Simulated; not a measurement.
**PbSe with a Pb vacancy — gradients around a point defect**

Defect: a Pb vacancy, cell charge -2, 53 atoms; a supercell of PbSe (rock salt type, Fm-3m) built from a structure deposited in the COD, with the ions relaxed around the defect (PBE).

```cif
data_Pb26Se27
_symmetry_space_group_name_H-M 'Fm-3m'
_symmetry_Int_Tables_number 225
_cell_length_a 18.3639
_cell_length_b 18.3639
_cell_length_c 18.3639
_cell_angle_alpha 90.000
_cell_angle_beta 90.000
_cell_angle_gamma 90.000
loop_
_atom_site_label
_atom_site_type_symbol
_atom_site_symmetry_multiplicity
_atom_site_Wyckoff_symbol
_atom_site_fract_x
_atom_site_fract_y
_atom_site_fract_z
Pb1 Pb 48 h 0.1639 0.1639 0.0000
Pb4 Pb 32 f 0.3341 0.1659 0.1659
Pb14 Pb 24 e 0.5000 0.5000 0.3322
Se27 Se 32 f 0.1672 0.1672 0.1672
Se29 Se 24 e 0.5000 0.5000 0.1680
Se31 Se 48 i 0.5000 0.3322 0.3322
Se40 Se 4 b 0.5000 0.5000 0.5000
```

One atom of each set is listed; the run and its k-mesh use a cell of 53 atoms with edges of 12.99, 12.99, 12.99 Å.

The vacancy sits at fractional position (0.0000, 0.0000, 0.0000).

Method: Kohn–Sham DFT, PBE, plane waves and PAW, scalar-relativistic, 420 eV cutoff, Γ-centred 2×2×2 k-points, Fermi–Dirac smearing 0.01 eV, cell charge -2.

V_zz is the principal component of the electric field gradient with the largest magnitude, and η = (V_xx − V_yy)/V_zz.

**Question.** List the sites by distance from the defect with their parameters.

**Answer.** The run is not spin-polarised.

```json
{"site": "Se29", "atoms alike": "6", "distance (Å)": "3.08", "to the next image (Å)": "11.02", "V_zz (10²¹ V/m²)": "-9.96", "η": "0.00"}
{"site": "Pb1", "atoms alike": "12", "distance (Å)": "4.26", "to the next image (Å)": "8.73", "V_zz (10²¹ V/m²)": "3.18", "η": "0.65"}
{"site": "Se27", "atoms alike": "8", "distance (Å)": "5.32", "to the next image (Å)": "9.17", "V_zz (10²¹ V/m²)": "0.93", "η": "0.00"}
{"site": "Pb14", "atoms alike": "6", "distance (Å)": "6.10", "to the next image (Å)": "9.69", "V_zz (10²¹ V/m²)": "-9.21", "η": "0.00"}
{"site": "Se31", "atoms alike": "12", "distance (Å)": "6.83", "to the next image (Å)": "6.83", "V_zz (10²¹ V/m²)": "1.82", "η": "0.81"}
{"site": "Pb4", "atoms alike": "8", "distance (Å)": "7.50", "to the next image (Å)": "7.50", "V_zz (10²¹ V/m²)": "0.15", "η": "0.00"}
{"site": "Se40", "atoms alike": "1", "distance (Å)": "9.18", "to the next image (Å)": "9.18", "V_zz (10²¹ V/m²)": "0.00", "η": "–"}
```

In the pure host every site is cubic and has no gradient, so all of these come from the defect and its images.

The defect repeats with the cell of 53 atoms, so it feels its images. Se31, Pb4 and Se40 lie about as near to a second image as to the first, so V_zz and η there (zeros too) aren't those beside a lone defect. A uniform background compensates the cell's charge. Spin–orbit coupling is left out, which by the program's warning shifts gradients at and beside heavy atoms such as Pb by some per cent, and by up to a factor of two. With a gap of 0.4 eV on this mesh, small gradients can still move by 0.1 × 10²¹ V/m² or more as the k-mesh gets denser.

Time and hardware: a run of the calculation behind this (53 atoms in its input) took 4.2 min on 4 threads of Arm Neoverse V1, with a peak memory of 7.4 GiB. The command was `dft run input.yaml --threads 4 --pin off --max-ram 10240MiB --backend cpu --events-out ev --progress --plain --runs-dir out`. The machine was shared, so the time is rough. The program was a development build.
